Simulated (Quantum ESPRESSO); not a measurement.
Set up this calculation in Quantum ESPRESSO 7.5, as the native input.

```
Task                      : single point
Functional                : PBE0
Potentials or basis       : SG15 PBE 1.2
Cutoff                    : 952 eV
Density cutoff            : 3810 eV
k mesh                    : 6 × 6 × 6
Occupations               : fixed
Spin                      : no spin polarisation
q mesh for exact exchange : 6 × 6 × 6
Cutoff for exact exchange : 1904.8 eV
Mixing beta               : 0.5
Most SCF iterations       : 120
SCF threshold             : 1e-07 Ry
```

Crystal: SnS.

```
Sn S
1.0
     0.00000    3.26514    3.26514
     3.26514    0.00000    3.26514
     3.26514    3.26514    0.00000
Sn S
1 1
Direct
  0.00000 0.00000 0.00000
  0.25000 0.25000 0.25000
```

Measurements of this composition are mostly on another form, of space group No. 62.

One way to write it, as run:

pw.in

```
&CONTROL
  calculation = 'scf'
  prefix = 'pwscf'
  outdir = './tmp'
  pseudo_dir = './pseudo'
  tprnfor = .true.
  disk_io = 'nowf'
/
&SYSTEM
  ibrav = 0
  nat = 2
  ntyp = 2
  ecutwfc = 70
  nbnd = 14
  input_dft = 'pbe0'
  occupations = 'fixed'
  nqx1 = 6
  nqx2 = 6
  nqx3 = 6
  ecutfock = 140
/
&ELECTRONS
  conv_thr = 1d-07
  electron_maxstep = 120
  mixing_beta = 0.5
  adaptive_thr = .true.
/
ATOMIC_SPECIES
Sn   118.7100 Sn_ONCV_PBE-1.2.upf
S     32.0600 S_ONCV_PBE-1.2.upf
CELL_PARAMETERS angstrom
   0.0000000000    3.2651420000    3.2651420000
   3.2651420000    0.0000000000    3.2651420000
   3.2651420000    3.2651420000    0.0000000000
ATOMIC_POSITIONS crystal
Sn     0.0000000000    0.0000000000    0.0000000000
S      0.2500000000    0.2500000000    0.2500000000
K_POINTS automatic
6 6 6 0 0 0
```

Potentials or basis: SG15 PBE 1.2.

Run with:

```bash
$ OMP_NUM_THREADS=1 mpirun -n 4 pw.x -nk 4 -in pw.in > pw.out
```

Results of the run:

```yaml
Band_gap_on_the_k_mesh: 1.35 eV, indirect (least direct gap 1.83 eV)
```

Caveat: spin-orbit coupling is left out, which moves the levels of the heavy elements.

Run time: 26 min on 4 MPI ranks on Arm Neoverse V1, on a shared host, peak memory 9.1 GiB a rank.
